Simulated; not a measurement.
Input and command of a calculation (plane waves; scalar-relativistic PAW potentials unless the input names others):

```yaml
crystal:
  lattice:
    - [3.4293802521, 0.0, 0.0]
    - [0.0, 3.4293802521, 0.0]
    - [0.0, 0.0, 3.4293802521]
  atoms:
    - { symbol: "Y", position: [0.0, 0.0, 0.0] }
    - { symbol: Zn, position: [0.5, 0.5, 0.5] }
basis:
  ecutwfc: 420
kpoints:
  mp_grid: { grid: [12, 12, 12] }
hamiltonian:
  xc: pbe
  hubbard: { sites: [{ species: "Y", l: d, u_eff: -5.0 }] }
scf:
  occupations: { method: gaussian, width: 0.1 }
  max_iter: 75
output:
  forces: true
  eigenvalues: true
  stress: true
```

```bash
dft run input.yaml --threads 1 --pin off --max-ram 2560MiB --backend cpu --events-out ev --progress --plain --runs-dir out
```

Abridged log:
```
Y: projections on atomic orbitals take those of the free atom [Ar 3d10] 4s2 4p6 4d1 5s2, of charge +0.00 (hamiltonian.pseudopotentials.projection_atoms); the dataset's partial waves leave at most 3.7e-6 of an orbital's norm unspanned inside its sphere
Zn: projections on atomic orbitals take those of the free atom [Ar] 3d10 4s2, of charge +0.00 (hamiltonian.pseudopotentials.projection_atoms); the dataset's partial waves leave at most 6.8e-7 of an orbital's norm unspanned inside its sphere
Pseudopotentials: kind: paw
Pseudopotential: Y, paw, valence charge 11, recommended cutoff 420 eV (normal)
Pseudopotential: Zn, paw, valence charge 12, recommended cutoff 420 eV (normal)
Functional definition: PBE
Crystal: 2 atoms, lattice volume = 40.332 Å³
Basis set: ecut = 420 eV, 751 PW (Γ), exchange–correlation on 48×48×48 points (8 copies of the dense FFT grid, shifted against one another)
Bands: 16, of which v1, the nominal top of the filled ones, is band 12 counted from 1 (11 counted from 0)
Symmetry: 48 space group operations
Space group: Pm-3m (ITA 221), of the structure as read, at distance tolerance 3.4e-5 Å
k-points: 84 of 1728
Initial density: superposition of atomic densities (chi_scale 0.1, normalization cell, long waves kept (reshape's long-wave potential 0.00 eV rms))
Initial wavefunctions: pseudopotential atomic-orbital guess
Functional: x = pbe(κ = 0.804, μ = 0.21951497), c = pbe(β = 0.06672455)
SCF iter   1: F=—  HF=-7176.047719 eV  |F-HF|=—  |Δ(HF+E_count)|=         —  Δρ=1.33e-1  dr2=7.26e0  ethr=3.10e-3  ⟨swp⟩=5.2  Hψ=6205  notcnv=0
SCF iter   2: F=—  HF=-7174.193146 eV  |F-HF|=—  |Δ(HF+E_count)|=    1.85e0  Δρ=6.30e-2  dr2=5.38e-1  ethr=3.10e-3  ⟨swp⟩=3.1  Hψ=3820  notcnv=0  defer=11
SCF iter   3: F=—  HF=-7173.472953 eV  |F-HF|=—  |Δ(HF+E_count)|=   7.20e-1  Δρ=1.09e-2  dr2=3.48e-2  ethr=2.34e-3  ⟨swp⟩=2.0  Hψ=3021  notcnv=0  defer=10
SCF iter   4: F=—  HF=-7173.423433 eV  |F-HF|=—  |Δ(HF+E_count)|=   4.95e-2  Δρ=4.20e-3  dr2=3.26e-3  ethr=1.51e-4  ⟨swp⟩=2.0  Hψ=2989  notcnv=0  defer=8
SCF iter   5: F=—  HF=-7173.426033 eV  |F-HF|=—  |Δ(HF+E_count)|=   2.60e-3  Δρ=3.34e-3  dr2=3.07e-3  ethr=1.42e-5  ⟨swp⟩=2.0  Hψ=1951  notcnv=0  defer=8
SCF iter   6: F=—  HF=-7173.426167 eV  |F-HF|=—  |Δ(HF+E_count)|=   1.33e-4  Δρ=1.17e-3  dr2=4.00e-4  ethr=1.33e-5  ⟨swp⟩=1.0  Hψ=2017  notcnv=0  defer=7
SCF iter   7: F=—  HF=-7173.426060 eV  |F-HF|=—  |Δ(HF+E_count)|=   1.07e-4  Δρ=4.59e-4  dr2=5.67e-5  ethr=1.74e-6  ⟨swp⟩=2.0  Hψ=1974  notcnv=0  defer=7
SCF iter   8: F=—  HF=-7173.426047 eV  |F-HF|=—  |Δ(HF+E_count)|=   1.27e-5  Δρ=1.04e-4  dr2=3.21e-6  ethr=2.46e-7  ⟨swp⟩=2.0  Hψ=1771  notcnv=0  defer=7
SCF iter   9: F=-7173.426046 eV  HF=-7173.426046 eV  |F-HF|=5.74e-8  |Δ(HF+E_count)|=   6.39e-7  Δρ=1.79e-5  dr2=7.36e-8  ethr=4.35e-10  ⟨swp⟩=3.6  Hψ=5412  notcnv=0
SCF 1 converged in 9 iterations: F = -7173.426046 eV  dr2 = 7.36e-8
SCF converged after 9 iterations
Free energy (F): -7173.426046 eV
Harris-Foulkes:  -7173.426046 eV  (|F-HF|=5.74e-8)
Internal energy: -7173.416336 eV  (E = F + TS)
E sigma→0 (E₀):  -7173.421191 eV
Entropy (-TS):   -0.009710 eV (-4.855 meV/atom)
Fermi energy:    11.294362 eV
--- Forces (eV/Å), atoms counted from 1 ---
  atom   1  Y      0.00000000     0.00000000     0.00000000
  atom   2  Zn     0.00000000     0.00000000     0.00000000
--- Stress (GPa, compression-positive) ---
        4.221614       0.000000       0.000000
        0.000000       4.221614       0.000000
        0.000000       0.000000       4.221614
  P = ⅓ Tr σ = 4.2216 GPa (42.216 kbar)
Occupation matrices written to <dir>
```

What should be changed?

The fault is an enormous or negative U (hamiltonian.hubbard: not typed → {"sites": [{"species": "Y", "l": "d", "u_eff": -5.0}]}, the first being the value of the sound run). Setting it back cures it. The run converged all the same, with an energy at zero smearing 2.6 eV/atom below the reference's (the Hamiltonian itself differs), pressure 4.22 GPa, largest force 0.000 eV/Å, no gap on the mesh, so convergence alone doesn't show that an input is right. A reference run from the same start on usual settings converged with pressure 9.91 GPa, largest force 0.000 eV/Å, no gap on the mesh.

Time: 5.2 s on 1 thread of Arm Neoverse V1, on a shared host, peak memory 0.36 GiB.